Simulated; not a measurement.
# La4Ni4B4N3 with scf.algorithm, scf.convergence.dr2_threshold, scf.n_extra_bands changed

All numbers are calculated (PBE, no spin polarisation, no spin-orbit coupling; PAW set soft_2, 420 eV, k-mesh 4×4×3 shifted by half a step), not measured. These are the settings of the reference run.

Cell:

```
cell
1.0
     3.7619   -3.7619    0.0000
     3.7619    3.7619    0.0000
     0.0000    0.0000    7.4037
La Ni B N
4 4 4 3
Direct
  0.7500 0.7500 0.1783
  0.2500 0.2500 0.1783
  0.7500 0.2500 0.8102
  0.2500 0.7500 0.8216
  0.9991 0.0009 0.4955
  0.5009 0.4991 0.4955
  0.9991 0.4991 0.4955
  0.5009 0.0009 0.4955
  0.2500 0.7500 0.3566
  0.7500 0.2500 0.3909
  0.7500 0.7500 0.6412
  0.2500 0.2500 0.6412
  0.2500 0.7500 0.1609
  0.2500 0.2500 0.8370
  0.7500 0.7500 0.8370
```

The reference run of this cell is solved again as a single point with these keys changed:

| key | reference run | changed run |
| --- | --- | --- |
| scf.algorithm | not typed | density_mixing |
| scf.convergence.dr2_threshold | not typed | 1e-06 |
| scf.n_extra_bands | not typed | 4 |

Problem. How far do the results move?

Solution. 

```
                                    quantity  reference run  changed run
energy, changed less reference (meV an atom)              0          0.0
                        largest force (eV/Å)           0.00         0.00
                        gap on the mesh (eV)           0.00         0.00
```

It took 8 iterations from the trained starting density.

Caveats: the reference run: a metal with Cr, Mn, Fe, Co or Ni was run without spin, and may be magnetic; a single point, atoms not relaxed again.

Timing: 5 timed runs behind this (inputs of 8 to 16 atoms) took 1.3 to 26 s of wall time each (median 17 s), on 8 threads of Arm Neoverse V2. Of these: PBE single point (16 atoms), 1.3 s; PBE relaxation (15 atoms), 17 s; PBE cell relaxation (2 runs, 8 atoms), 20 to 26 s each. The times give a sense of scale, and aren't a controlled comparison. The hosts were shared, and the program was a development build.
